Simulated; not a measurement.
This script for a conversion between chain and input file of Rb3BiBr6, space group Fm-3m with the program, Python API holds a mistake.

`rb3bibr6.xyz`
```text
10
Lattice="0.0 6.122086 6.122086 6.122086 0.0 6.122086 6.122086 6.122086 0.0" Properties=species:S:1:pos:R:3 pbc="T T T"
Rb    9.18312900    9.18312900    9.18312900
Rb    3.06104300    3.06104300    3.06104300
Rb    6.12208600    6.12208600    6.12208600
Bi    0.00000000    0.00000000    0.00000000
Br    2.86741366    6.12208600    6.12208600
Br    6.12208600    6.12208600    2.86741366
Br    9.37675834    6.12208600    6.12208600
Br    6.12208600    2.86741366    6.12208600
Br    6.12208600    9.37675834    6.12208600
Br    6.12208600    6.12208600    9.37675834
```

`convert_rb3bibr6.py`:
```python
'''Write the input file for Rb3BiBr6 without running it.'''

import dft as az

system = az.Crystal.from_extxyz('rb3bibr6.xyz')

setup = (
    system.calculation()
    .occupations(az.OccupationsMethod.FIXED)
    .pseudopotentials('paw')
    .basis(18 * az.Ha)
    .kpoints(4, 4)
    .functional('LDA')
    .optics(broadening_width=0.1)
)
text = setup.to_yaml()
print(text)
print('sections:', sorted(setup.input().to_dict()))
```

Running `python convert_rb3bibr6.py` prints:
```text
Traceback (most recent call last):
  File "convert_rb3bibr6.py", line 12, in <module>
    .kpoints(4, 4)
     ~~~~~~~^^^^^^
  ...
dft.errors.InputError: .kpoints: what is read by position is the divisions, one whole number for all three axes or three, or the one word "gamma", got (4, 4). The rest is named: spacing=, density=, length=, shift= (mesh steps: half a step is 0.5), center=, and points= for k-points listed one by one  [kpoints.mp_grid.grid]
```
(Library frames cut from the traceback.)

Find the fault and give the corrected script.

The fault: the mesh has two divisions, not one or three. Mended:

```diff
--- before
+++ after
@@ -11,3 +11,3 @@
     .basis(18 * az.Ha)
-    .kpoints(4, 4)
+    .kpoints(3, center='gamma')
     .functional('LDA')
```

The mended script runs so:

`python convert_rb3bibr6.py` gives:
```text
crystal:
  lattice:
    - [0.0, 6.122086, 6.122086]
    - [6.122086, 0.0, 6.122086]
    - [6.122086, 6.122086, 0.0]
  atoms:
    - { symbol: Rb, position: [0.7499999999999999, 0.7499999999999999, 0.7499999999999999] }
    - { symbol: Rb, position: [0.25, 0.25, 0.25] }
    - { symbol: Rb, position: [0.5, 0.5, 0.5] }
    - { symbol: Bi, position: [0.0, 0.0, 0.0] }
    - { symbol: Br, position: [0.7658140003260326, 0.23418599967396733, 0.23418599967396733] }
    - { symbol: Br, position: [0.23418599967396733, 0.23418599967396733, 0.7658140003260326] }
    - { symbol: Br, position: [0.23418599967396736, 0.7658140003260326, 0.7658140003260326] }
    - { symbol: Br, position: [0.23418599967396733, 0.7658140003260326, 0.23418599967396733] }
    - { symbol: Br, position: [0.7658140003260326, 0.23418599967396736, 0.7658140003260326] }
    - { symbol: Br, position: [0.7658140003260326, 0.7658140003260326, 0.23418599967396736] }
basis:
  ecutwfc: 489.804952427784
kpoints:
  mp_grid:
    grid: [3, 3, 3]
    shift: [0.0, 0.0, 0.0]
hamiltonian:
  xc: lda
  pseudopotentials:
    kind: paw
scf:
  occupations:
    method: fixed
output:
  optics:
    sigma: 0.1

sections: ['basis', 'crystal', 'hamiltonian', 'kpoints', 'output', 'scf']
```

The input is only written out: it wasn't run, and its settings aren't tested. The structure comes from a database and needn't be a stable phase.
